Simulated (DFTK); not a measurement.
NbC (Niobocarbide) in DFTK: convergence with cutoff

NbC (Niobocarbide):

```
Nb C
1.0
     3.16013    0.00000    0.00000
     1.58007    2.73675    0.00000
     1.58007    0.91225    2.58024
Nb C
1 1
Direct
  0.00000 0.00000 0.00000
  0.50000 0.50000 0.50000
```

- Program: DFTK 0.8.2
- Task: convergence study
- Functional: PBEsol
- Potentials or basis: SG15 1.2 (PBE)
- Cutoff: 327 eV
- k mesh: 6 × 6 × 6
- Occupations: cold, width 0.05 eV
- Spin: no spin polarisation

These are the settings of the first run; the series varies cutoff, with any setting tied to it.

Hardware: 1 thread of AMD EPYC 9R45 96-Core Processor (Zen 5), on a shared host.

```
    cutoff  energy less the tightest run (meV/atom)  pressure (GPa)  SCF cycles
326.537 eV                                  4472.05         -119.53          10
435.382 eV                                  1629.45          -70.38          10
517.016 eV                                   657.77          -39.81          10
653.073 eV                                   126.26          -12.47          10
816.342 eV                                    25.84           -4.26          10
952.399 eV                                    12.32           -3.73          10
1142.88 eV                                     3.04           -3.39          10
1387.78 eV                                     0.00           -3.26          10
```

Not settled before the last step: the energy (to 1 meV/atom), the pressure (to 0.1 GPa). The tightest run that finished is the yardstick and may itself not be fully converged.

Caveat, for the tightest run too: the k mesh is coarse (spacing up to 0.41 Å⁻¹), so the values aren't converged; the potentials were made for another functional, which shifts forces and pressure.

Cost: 8 timed runs behind this took 2.2 to 15 s of wall time each (median 4 s), on one thread of AMD EPYC 9R45 (Zen 5). Launch command: `julia --threads=1 run.jl`. The machines were shared with other jobs, which can slow a run.
